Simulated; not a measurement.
Crystal: HgS.

```
CELL_PARAMETERS angstrom
0.00000 2.79076 2.79076
2.79076 0.00000 2.79076
2.79076 2.79076 0.00000
ATOMIC_POSITIONS crystal
Hg 0.00000 0.00000 0.00000
S 0.50000 0.50000 0.50000
```

Measurements of this composition are mostly on another form, of space group No. 152.

```yaml
Program: an electronic-structure code
Task: relaxation of cell and atoms
Functional: BLYP
Potentials_or_basis: built-in PAW
Cutoff: "420 eV (not typed: the program's choice for these potentials)"
k_mesh: 8 × 8 × 8
Occupations: fermi-dirac, width 0.05 eV
Spin: no spin polarisation
```

At the start: volume 21.74 Å³/atom.

Task: How do energy, volume and symmetry change on relaxing?

Result: It ends after 5 steps and the volume is 23.45 Å³/atom (+7.9 %); space group Fm-3m (No. 225, to 0.05 Å).

Step by step:
```
step  energy change (eV)  largest force (eV/Å)  volume (Å³)
   1              0.0000                0.0000        43.47
   2             -0.0354                0.0000        48.78
   3             -0.0464                0.0000        47.20
   4             -0.0468                0.0000        46.89
   5             -0.0474                0.0000        46.89
```

Final structure:
```
Hg S
1.0
     0.00000    2.86214    2.86214
     2.86214    0.00000    2.86214
     2.86214    2.86214    0.00000
Hg S
1 1
Direct
  0.00000 0.00000 0.00000
  0.50000 0.50000 0.50000
```

Caveat: the plane-wave basis is chosen anew once the cell has moved, so the energies of steps on either side of that aren't comparable; the PAW data sets come from PBE, with cores solved anew for the run's functional, which leaves a small shift of forces and pressure.

Cost: the BLYP cell relaxation behind this (2 atoms in its input) took 2.8 s of wall time on 2 threads of Arm Neoverse V2, with a peak memory of 0.31 GiB. The command was `dft run input.yaml --threads 2 --pin off --max-ram 5632MiB --backend cpu --events-out ev --progress --plain --runs-dir out`. The host was shared, so the time is rough. The program was a development build.
